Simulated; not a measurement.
Computed with an electronic-structure code, not measured. Plane-wave DFT: an element X is put into a periodic supercell of the crystal below and the atoms relax. X is one of the candidates, and is told by the neutral defect's formation energy over the elements (uncorrected), its moments where the run had spin, and its relaxed neighbours, eight at most.

```
cell
1.0
     0.0000    2.1070    2.1070
     2.1070    0.0000    2.1070
     2.1070    2.1070    0.0000
Mg O
1 1
Direct
  0.0000 0.0000 0.0000
  0.5000 0.5000 0.5000
```

- host atoms in supercell: 32
- functional: PBEsol
- wave cutoff: 420 eV
- k mesh: 2, 2, 2
- k shift: 0.5, 0.5, 0.5 mesh steps
- gaussian smearing: 0.02 eV
- start displacement: 0 angstrom
- electrons started on: no chosen atoms
- candidate elements: C, F, P, S, Cl, Bi
- found formation energy: 5.379 eV
- found largest move from host sites: 0.155 angstrom

```json
{"supercell vector": "A", "supercell times a (host cell vectors)": "1", "supercell times b (host cell vectors)": "1", "supercell times c (host cell vectors)": "1"}
{"supercell vector": "B", "supercell times a (host cell vectors)": "1", "supercell times b (host cell vectors)": "1", "supercell times c (host cell vectors)": "-3"}
{"supercell vector": "C", "supercell times a (host cell vectors)": "-3", "supercell times b (host cell vectors)": "1", "supercell times c (host cell vectors)": "1"}
```

| change element | change kind | change place a (host cell vectors) | change place b (host cell vectors) | change place c (host cell vectors) |
| --- | --- | --- | --- | --- |
| X | on O | -1.5 | 1.5 | 0.5 |

```csv
found neighbour element,found neighbour distance (angstrom)
Mg,2.262
Mg,2.262
Mg,2.262
Mg,2.262
Mg,2.262
Mg,2.262
```

Question: Which element is X?

Answer: S.

Caveats: the atoms kept the symmetry of the start, so a distorted state could lie lower; the supercell is small.

Run times: 4 timed runs behind this (inputs of 2 to 32 atoms) took 0.62 to 6.8 s of wall time each, on 8 threads of Arm Neoverse V1. For example: PBEsol cell relaxation (2 atoms), 1.4 s; PBEsol single point (32 atoms), 1.9 s; PBEsol relaxation (32 atoms), 6.8 s. Launch command: `dft run input.yaml --threads 8 --pin off --max-ram 16384MiB --backend cpu --events-out ev --progress --plain --runs-dir out`. This isn't a like-for-like benchmark. The machines were shared with other jobs. The program was a development build.
